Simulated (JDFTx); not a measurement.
Runs of JDFTx 1.7.0 (patched build) on BaO. It takes space group Fm-3m (No. 225, cubic). Conventional cell: a = 5.500 Å, b = 5.500 Å, c = 5.500 Å, α = 90.00°, β = 90.00°, γ = 90.00°. Ba (site symmetry m-3m) is surrounded by 6 O at 2.75 Å. O (site symmetry m-3m) is surrounded by 6 Ba at 2.75 Å. 

```tsv
task	level	potentials or basis	k mesh	cutoff (eV)	max SCF steps	SCF threshold on the energy	solver of the electrons	further solve for the empty bands	local potential set to -Z/r beyond	mesh quality	gap on the mesh (eV)	pressure (GPa)
single point	HSE06	PseudoDojo-SR-PBE-0.5-standard	3 × 3 × 3	980	100	1e-07 Ha	scf	yes	-	coarse	3.91	(d)
single point	PBEsol	PseudoDojo-SR-PBEsol-0.4.1-standard	8 × 8 × 8	1143	100	1e-09 Ha	scf	yes	-	not flagged	1.83	0.3
single point	LDA	PseudoDojo-SR-LDA-0.4.1-standard	8 × 8 × 8	1143	100	1e-09 Ha	scf	yes	-	not flagged	1.80	(b)
single point	HLE16	PseudoDojo-SR-PBE-0.5-standard	8 × 8 × 8	1143	100	1e-09 Ha	scf	yes	-	not flagged	(a)	-6.8
single point	PBE	PseudoDojo-SR-PBE-0.5-standard	8 × 8 × 8	1143	100	1e-09 Ha	scf	yes	-	not flagged	1.98	(c)
single point	BLYP	PseudoDojo-SR-PBE-0.5-standard	8 × 8 × 8	1143	100	1e-09 Ha	scf	yes	-	not flagged	2.10	6.2
```

Alike in all rows: no spin polarisation; cell as given; smearing fermi-dirac 0.05 eV.

Q: Fill in the values left out.

A: (a) 3.52; (b) -2.1; (c) 2.8; (d) 1.1.

Caveats: some runs use coarse meshes; spin-orbit coupling is left out, which moves the levels of the heavy elements; the potentials were made for another functional, which shifts forces and pressure (some runs); the empty levels aren't tightly converged (some runs); this release of the barium file is off (some runs); this program's HSE differs a little from the usual definition (some runs); the hybrid runs on potentials with a model core (some runs); an odd mesh through Γ misses points on the zone boundary, where band edges often lie (some runs).

A k mesh can miss the band edges, and the runs leave out spin-orbit coupling on Ba.

Wall times with 2 atoms in the input: PBEsol single point, 46 s; LDA single point, 53 s; BLYP single point, 2.3 min; PBE single point, 2.4 min; HLE16 single point, 2.5 min; HSE06 single point, 9.8 min. They ran on one thread of Intel Xeon 6975P-C (Granite Rapids). Launch command: `jdftx -c 1 -i BaO.in -o BaO.out`. This isn't a like-for-like benchmark. The hosts were shared with other jobs, which can slow a run.
